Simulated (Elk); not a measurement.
# Polar Kerr spectrum of TiAu (P-6m2)

```xyz
2
Lattice="2.9865 0.0000 0.0000 -1.4932 2.5864 0.0000 0.0000 0.0000 4.5540" Properties=species:S:1:pos:R:3 pbc="T T T"
Ti    0.0000    0.0000    0.0000
Au    0.0000    1.7242    2.2770
```

Geometry: a structure from the Materials Project; nothing is relaxed.

Settings: LDA, 11×11×6 k mesh, Fermi–Dirac smearing of 0.05 eV. Elk is version 11.2.3 with local patches, all-electron APW+lo. Site moments are integrated in spheres about the atoms. Seed fields start moments on Ti1↑.

Spin–orbit coupling is on, with moments along z. The ground state is converged again, to looser thresholds, on a 17×17×10 mesh, where the moments are read and the optical conductivity of independent particles is summed with a Lorentzian width of 0.5 eV and a Drude term of the same width. θ + iε = −σxy/(σxx √(1 + 4πiσxx/ω)) for light along z, polarised along x, and the spin magnetisation along +z, which has the majority spins' angular momentum along −z.

Site moments (μB): Ti1 0.25, Au2 0.02. Cell moment 0.38 μB. Orbital moments in the spheres (μB, signed like the spin moments): Ti1 -0.004, Au2 +0.002.

Task: Where is the Kerr rotation largest under 7 eV, and what does the spectrum look like?

Result: +0.15° at 4.2 eV.
| ħω (eV) | rotation θ (°) | ellipticity ε (°) | Re σxx (10¹⁵ s⁻¹) | ω Im σxy (10³⁰ s⁻²) |
| --- | --- | --- | --- | --- |
| 0.40 | -0.016 | +0.004 | 6.45 | +0.008 |
| 0.60 | -0.021 | -0.004 | 6.58 | +0.018 |
| 0.80 | -0.020 | -0.010 | 6.90 | +0.027 |
| 1.00 | -0.021 | -0.015 | 7.10 | +0.037 |
| 1.20 | -0.021 | -0.022 | 6.97 | +0.045 |
| 1.40 | -0.020 | -0.031 | 6.60 | +0.048 |
| 1.60 | -0.012 | -0.042 | 6.21 | +0.040 |
| 1.80 | +0.002 | -0.046 | 5.93 | +0.020 |
| 2.00 | +0.014 | -0.041 | 5.77 | -0.001 |
| 2.20 | +0.017 | -0.030 | 5.66 | -0.011 |
| 2.39 | +0.010 | -0.028 | 5.53 | -0.003 |
| 2.59 | +0.008 | -0.034 | 5.35 | +0.002 |
| 2.79 | +0.011 | -0.037 | 5.18 | -0.002 |
| 2.99 | +0.010 | -0.038 | 5.08 | +0.001 |
| 3.19 | +0.001 | -0.049 | 5.03 | +0.022 |
| 3.39 | +0.004 | -0.080 | 5.05 | +0.035 |
| 3.59 | +0.040 | -0.109 | 5.14 | -0.005 |
| 3.79 | +0.094 | -0.106 | 5.30 | -0.104 |
| 3.99 | +0.138 | -0.073 | 5.47 | -0.230 |
| 4.19 | +0.155 | -0.022 | 5.57 | -0.330 |
| 4.39 | +0.144 | +0.023 | 5.51 | -0.347 |
| 4.59 | +0.121 | +0.050 | 5.30 | -0.298 |
| 4.79 | +0.095 | +0.065 | 4.97 | -0.218 |
| 4.99 | +0.071 | +0.066 | 4.59 | -0.140 |
| 5.19 | +0.058 | +0.057 | 4.23 | -0.099 |
| 5.39 | +0.056 | +0.048 | 3.94 | -0.089 |
| 5.59 | +0.064 | +0.045 | 3.72 | -0.099 |
| 5.79 | +0.076 | +0.059 | 3.54 | -0.108 |
| 5.99 | +0.072 | +0.086 | 3.39 | -0.086 |
| 6.19 | +0.049 | +0.106 | 3.29 | -0.041 |
| 6.39 | +0.020 | +0.110 | 3.23 | +0.005 |
| 6.59 | -0.001 | +0.100 | 3.18 | +0.032 |
| 6.78 | -0.009 | +0.095 | 3.10 | +0.044 |
| 6.98 | -0.025 | +0.101 | 3.00 | +0.069 |

Elk makes no search for lower states. An unnamed-code run of the same cell ends with similar spin moments, but no second code checked the orbital moments or the optical spectrum, which moves with the basis, the empty states and the mesh. Elk adds the coupling by second variation, which makes splittings of heavy p states low. The magnetic state is the one that this cell and start allow. It needn't be the compound's measured order, which may need a larger cell or be absent.

Run time: the Elk run behind this (2 atoms in its input, 3 SCF iterations) took 9.2 min of wall time on 2 threads of Intel Xeon Platinum 8488C (Sapphire Rapids). Command: `OMP_NUM_THREADS=2 elk`. The host was shared with other jobs, which can slow a run.
